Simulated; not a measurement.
# CdAg: a Ag atom hops into a vacancy

Aim: the barrier for Ag3 to jump 3.27 Å into the empty Ag site beside it, in a 2×2×2 supercell of CdAg with one Ag atom removed. The band relaxes its own ends first.

Program: an electronic-structure code. Level of theory: DFT PBE, plane waves, PAW, scalar-relativistic, no spin polarisation. These are calculated values, not measurements.

### 1 The system as given

The cell holds 15 atoms (Ag7Cd8): a = 6.618 Å, b = 6.618 Å, c = 6.618 Å, α = 90.00°, β = 90.00°, γ = 90.00°.

The empty site lies at (0.00, -3.28, 3.34) Å, and Ag3 starts at (0.01, -0.01, 3.30) Å. All atoms were shaken by about 0.02 Å to break the symmetry.

Structure file:

```xyz
15
Lattice="6.6180 0.0000 0.0000 0.0000 6.6180 0.0000 0.0000 0.0000 6.6180" Properties=species:S:1:pos:R:3 pbc="T T T"
Ag   -0.0062    0.0150   -0.0094
Cd    1.6952    1.6822    1.6608
Ag    0.0078   -0.0110    3.3013
Cd    1.7055    1.6556    4.9795
Ag    0.0329    3.3103    0.0239
Cd    1.6501    4.9908    1.6440
Cd    1.6266    4.9558    4.9640
Ag    3.2892    0.0229    0.0114
Cd    4.9286    1.6571    1.6550
Ag    3.2987   -0.0451    3.2897
Cd    4.9569    1.6774    4.9434
Ag    3.2850    3.3170    0.0186
Cd    4.9699    4.9561    1.6614
Ag    3.3257    3.3359    3.3122
Cd    4.9753    4.9610    4.9944
```

### 2 The band

crystal.atoms is the first end and neb.final_atoms the second, which differs in Ag3 alone.

input.yaml reads:

```yaml
crystal:
  lattice:
    - [6.617962, 0.0, 0.0]
    - [0.0, 6.617962, 0.0]
    - [0.0, 0.0, 6.617962]
  atoms:
    - { symbol: Ag, position: [-0.00094091, 0.00226636, -0.00142309] }
    - { symbol: Cd, position: [0.25614766, 0.25418867, 0.25095607] }
    - { symbol: Ag, position: [0.00117353, -0.0016613, 0.49883898] }
    - { symbol: Cd, position: [0.2577056, 0.25016921, 0.75242891] }
    - { symbol: Ag, position: [0.00497638, 0.50019514, 0.0036045] }
    - { symbol: Cd, position: [0.24933691, 0.75413243, 0.24841073] }
    - { symbol: Cd, position: [0.24578678, 0.7488387, 0.75008449] }
    - { symbol: Ag, position: [0.49701328, 0.00345431, 0.00172611] }
    - { symbol: Cd, position: [0.74473135, 0.25038695, 0.25007841] }
    - { symbol: Ag, position: [0.49844612, -0.00681669, 0.49708803] }
    - { symbol: Cd, position: [0.74901229, 0.25346254, 0.74696095] }
    - { symbol: Ag, position: [0.49637122, 0.50121651, 0.0028085] }
    - { symbol: Cd, position: [0.75097513, 0.74888481, 0.25104583] }
    - { symbol: Ag, position: [0.50252914, 0.50406676, 0.50049142] }
    - { symbol: Cd, position: [0.75179089, 0.7496243, 0.75467219] }
kpoints:
  mp_grid: { grid: [2, 2, 2] }
magnetization:
  spin_polarized: false
scf:
  occupations: { method: fermi_dirac, width: 0.1 }
hamiltonian:
  pseudopotentials: { kind: paw }
  xc: pbe
basis:
  ecutwfc: 420
neb:
  images: 3
  relax_end_points: true
  climbing: true
  f_tol: 0.05
  max_iterations: 40
  order_check: false
  final_atoms:
    - { symbol: Ag, position: [-0.00094091, 0.00226636, -0.00142309] }
    - { symbol: Cd, position: [0.25614766, 0.25418867, 0.25095607] }
    - { symbol: Ag, position: [0.00062912, -0.49497083, 0.50527779] }
    - { symbol: Cd, position: [0.2577056, 0.25016921, 0.75242891] }
    - { symbol: Ag, position: [0.00497638, 0.50019514, 0.0036045] }
    - { symbol: Cd, position: [0.24933691, 0.75413243, 0.24841073] }
    - { symbol: Cd, position: [0.24578678, 0.7488387, 0.75008449] }
    - { symbol: Ag, position: [0.49701328, 0.00345431, 0.00172611] }
    - { symbol: Cd, position: [0.74473135, 0.25038695, 0.25007841] }
    - { symbol: Ag, position: [0.49844612, -0.00681669, 0.49708803] }
    - { symbol: Cd, position: [0.74901229, 0.25346254, 0.74696095] }
    - { symbol: Ag, position: [0.49637122, 0.50121651, 0.0028085] }
    - { symbol: Cd, position: [0.75097513, 0.74888481, 0.25104583] }
    - { symbol: Ag, position: [0.50252914, 0.50406676, 0.50049142] }
    - { symbol: Cd, position: [0.75179089, 0.7496243, 0.75467219] }
```

The run is started by

```
$ dft run input.yaml --threads 4 --pin off --max-ram 8192MiB --backend cpu --events-out ev --progress --plain --runs-dir out
```

Log, cut to the lines that bear on the results:

```text
Warning: neb: disabling space-group detection — the band's intermediate images generally break the endpoint symmetry, so no spatial operation reduces the k-mesh or symmetrises the density, except that a semilocal band can use its path's symmetry ahead of convergence; time reversal is [...]
Warning: RAYON_NUM_THREADS=4 ignored (pool sized by the plan → 4); use --threads N
[...]
Pseudopotentials: kind: paw
Pseudopotential: Ag, paw, valence charge 19, recommended cutoff 420 eV (normal), Ag.paw
Pseudopotential: Cd, paw, valence charge 20, recommended cutoff 420 eV (normal), Cd.paw
Functional definition: PBE
[...]
parallel-image band execution: 3 concurrent image workers
NEB image 0
Crystal: 15 atoms, lattice volume = 289.850 Å³
Basis set: ecut = 420 eV, 5695 PW (Γ), exchange–correlation on 90×90×90 points (8 copies of the dense FFT grid, shifted against one another)
Bands: 176, of which v1, the nominal top of the filled ones, is band 147 counted from 1 (146 counted from 0)
Symmetry: 1 space group operations
k-points: 8
[...]
SCF iter   1: F=—  HF=-119170.863092 eV  |F-HF|=—  |Δ(HF+E_count)|=         —  Δρ=2.19e-3  dr2=1.90e-2  ethr=1.77e-3  ⟨swp⟩=5.1  Hψ=4316  notcnv=0  defer=89
[...]
NSCF: frozen V_eff on 8 k-points
NEB image 4
[...]
NSCF: frozen V_eff on 8 k-points
NEB end point (image 0): max|allowed force component| = 4.587e-1 eV/Å (the criterion of neb.relax_end_points is 1.000e-2)
NEB end point (image 4): max|allowed force component| = 4.634e-1 eV/Å (the criterion of neb.relax_end_points is 1.000e-2)
NEB image 0, for its relaxation
[...]
NEB image 0, for its relaxation
[...]
NEB image 0, for its relaxation
[...]
NEB image 0, for its relaxation
[...]
NEB image 0
[...]
NSCF: frozen V_eff on 8 k-points
NEB end point (image 0): relaxed in 26 SCF iterations, 0.147019 eV lower, largest move of an atom 0.112 Å; not tested for a saddle point
NEB image 4, for its relaxation
[...]
SCF iter   2: F=-119170.839264 eV  HF=-119170.839265 eV  |F-HF|=4.90e-8  |Δ(HF+E_count)|=   1.73e-5  Δρ=4.41e-6  dr2=5.37e-8  ethr=8.25e-12  ⟨swp⟩=4.0  Hψ=4104  notcnv=0
[...]
NEB image 4, for its relaxation
[...]
```

### 3 The output, continued

Output, continued, cut to the lines that bear on the results:

```text
SCF iter   1: F=—  HF=-119170.919951 eV  |F-HF|=—  |Δ(HF+E_count)|=         —  Δρ=7.25e-3  dr2=8.58e-2  ethr=3.04e-5  ⟨swp⟩=1.4  Hψ=5248  notcnv=0  defer=89
[...]
NEB image 4, for its relaxation
[...]
NEB image 4, for its relaxation
[...]
NEB image 4
[...]
NSCF: frozen V_eff on 8 k-points
NEB end point (image 4): relaxed in 26 SCF iterations, 0.172143 eV lower, largest move of an atom 0.107 Å; not tested for a saddle point
NEB image 1
[...]
NEB image 2
[...]
NEB image 3
[...]
SCF iter   8: F=-119169.253763 eV  HF=-119169.253763 eV  |F-HF|=8.51e-9  |Δ(HF+E_count)|=   4.18e-8  Δρ=3.70e-6  dr2=2.80e-8  ethr=3.41e-11  ⟨swp⟩=4.0  Hψ=3980  notcnv=0
[...]
NEB iter   1: max|band force component| = 3.623e0 eV/Å  barrier→ = 4.1954 eV  barrier← = 4.1954 eV  Δτ_max = 0.2000 Å  (43 SCF iters)
[...]
    - { symbol: Ag, position: [0.00044934137253919987, 0.49890443937153706, 0.0007688427843220598] }
    - { symbol: Cd, position: [0.27906757023803413, 0.7512056594524323, 0.22196408060742426] }
    - { symbol: Cd, position: [0.27909629310311274, 0.751108192023383, 0.779511816674957] }
    - { symbol: Ag, position: [0.5004283158869678, 0.04268481407117656, 0.000683749196658843] }
    - { symbol: Cd, position: [0.7773646705533888, 0.25111119572658774, 0.277775592643558] }
    - { symbol: Ag, position: [0.500491640241617, 0.0030914691215891505, 0.5007736420801192] }
    - { symbol: Cd, position: [0.777354596571437, 0.25121352573242745, 0.7236807766436518] }
    - { symbol: Ag, position: [0.5001490111875876, 0.45941610211788597, 0.0008110382084362205] }
    - { symbol: Cd, position: [0.7215495092400163, 0.7509922113819198, 0.22190698609088386] }
    - { symbol: Ag, position: [0.5002380013828119, 0.4990082242042855, 0.5006727173663904] }
    - { symbol: Cd, position: [0.7215229216293496, 0.750894760071502, 0.7795671237278485] }
```

Wall time 71 s (4 threads of AMD EPYC 9R45 (Zen 5), shared host); peak memory 2 GiB.

### 4 The band, image by image

The 3 inner images lie between the fixed ends 0 and 4. Energy is taken from image 0, and the path length is the program's own coordinate along the band.

| image | path (Å) | energy (eV) | Ag3 x y z (Å) | band force (eV/Å) |
| --- | --- | --- | --- | --- |
| 0 | 0.000 | 0.0000 | 0.00 0.01 3.31 | - |
| 1 | 0.955 | 0.4334 | 0.00 -0.69 3.31 | 0.002 |
| 2* | 1.910 | 1.2425 | 0.00 -1.65 3.31 | 0.004 |
| 3 | 2.865 | 0.4333 | 0.00 -2.60 3.31 | 0.002 |
| 4 | 3.821 | 0.0000 | 0.00 -3.30 3.32 | - |

The star marks the climbing image.

image, energy (eV) and a bar:
```
        0      0.000 
        1      0.433 ##########
        2      1.243 ##############################
        3      0.433 ##########
        4      0.000
```

How the highest energy settled:

```csv
iteration,highest image above image 0 (eV),largest band force (eV/Å)
1,4.1954,3.623
2,1.7391,0.854
3,1.2807,0.307
4,1.2448,0.125
5,1.2429,0.052
6,1.2425,0.004
```

Positions of all images (Å):

```xyz
15
Lattice="6.618 0.000 0.000 0.000 6.618 0.000 0.000 0.000 6.618" Properties=species:S:1:pos:R:3 pbc="T T T" image=0 dE=0.0000
Ag    0.002    0.016    0.002
Cd    1.620    1.698    1.705
Ag   -0.002    0.006    3.314
Cd    1.622    1.700    4.920
Ag    0.006    3.303    0.004
Cd    1.610    4.931    1.695
Cd    1.612    4.929    4.929
Ag    3.311    0.005    0.003
Cd    5.002    1.701    1.702
Ag    3.315   -0.005    3.313
Cd    5.001    1.703    4.923
Ag    3.308    3.315    0.005
Cd    5.012    4.927    1.692
Ag    3.311    3.326    3.311
Cd    5.011    4.926    4.933
15
Lattice="6.618 0.000 0.000 0.000 6.618 0.000 0.000 0.000 6.618" Properties=species:S:1:pos:R:3 pbc="T T T" image=1 dE=0.4334
Ag    0.002    0.014    0.004
Cd    1.494    1.671    1.822
Ag    0.001   -0.691    3.313
Cd    1.494    1.672    4.804
Ag    0.003    3.297    0.004
Cd    1.785    4.934    1.530
Cd    1.785    4.934    5.097
Ag    3.312    0.243    0.004
Cd    5.129    1.673    1.822
Ag    3.312    0.012    3.313
Cd    5.128    1.673    4.804
Ag    3.310    3.069    0.005
Cd    4.837    4.933    1.529
Ag    3.311    3.298    3.313
Cd    4.837    4.932    5.097
15
Lattice="6.618 0.000 0.000 0.000 6.618 0.000 0.000 0.000 6.618" Properties=species:S:1:pos:R:3 pbc="T T T" image=2 dE=1.2425
Ag    0.001    0.021    0.004
Cd    1.478    1.660    1.838
Ag    0.002   -1.648    3.314
Cd    1.478    1.661    4.789
Ag    0.003    3.302    0.005
Cd    1.847    4.971    1.469
Cd    1.847    4.971    5.159
Ag    3.312    0.282    0.005
Cd    5.145    1.662    1.838
Ag    3.312    0.020    3.314
Cd    5.145    1.663    4.789
Ag    3.310    3.040    0.005
Cd    4.775    4.970    1.469
Ag    3.311    3.302    3.313
Cd    4.775    4.969    5.159
15
Lattice="6.618 0.000 0.000 0.000 6.618 0.000 0.000 0.000 6.618" Properties=species:S:1:pos:R:3 pbc="T T T" image=3 dE=0.4333
Ag    0.002    0.026    0.005
Cd    1.494    1.650    1.823
Ag    0.002   -2.605    3.315
Cd    1.494    1.650    4.806
Ag    0.003    3.309    0.006
Cd    1.785    5.008    1.531
Cd    1.785    5.008    5.098
Ag    3.312    0.254    0.005
Cd    5.128    1.651    1.823
Ag    3.312    0.025    3.315
Cd    5.128    1.651    4.806
Ag    3.310    3.080    0.006
Cd    4.837    5.007    1.531
Ag    3.311    3.310    3.314
Cd    4.837    5.007    5.099
15
Lattice="6.618 0.000 0.000 0.000 6.618 0.000 0.000 0.000 6.618" Properties=species:S:1:pos:R:3 pbc="T T T" image=4 dE=0.0000
Ag    0.003    0.018    0.006
Cd    1.619    1.622    1.706
Ag    0.001   -3.301    3.316
Cd    1.620    1.622    4.924
Ag    0.003    3.309    0.006
Cd    1.611    5.013    1.699
Cd    1.612    5.013    4.932
Ag    3.310    0.008    0.007
Cd    5.002    1.622    1.705
Ag    3.312   -0.001    3.315
Cd    5.002    1.622    4.926
Ag    3.310    3.318    0.007
Cd    5.011    5.013    1.697
Ag    3.312    3.326    3.315
Cd    5.010    5.013    4.934
```

### 5 Results

| quantity | value |
| --- | --- |
| relaxation of the ends | 0.147 eV lower, moves up to 0.11 Å; 0.172 eV lower, moves up to 0.11 Å |
| barrier forwards | 1.243 eV |
| barrier backwards | 1.243 eV |
| second end relative to first | 0.000 eV |
| highest image | 2 of 0 to 4, climbing |
| band iterations | 6 |

**Reading.** The barrier from the first end is 1.24 eV, 48 times kT at 300 K; with a typical attempt rate of 10^13 per second that is roughly 10^-8 events a second. The ends differ by 1 meV at most. The input switches the test of curvatures off, so the top was not shown to be a first-order saddle. In 15 atoms the vacancy feels its images, and neither cell size nor mesh was tested. The k-mesh is coarse for this cell.
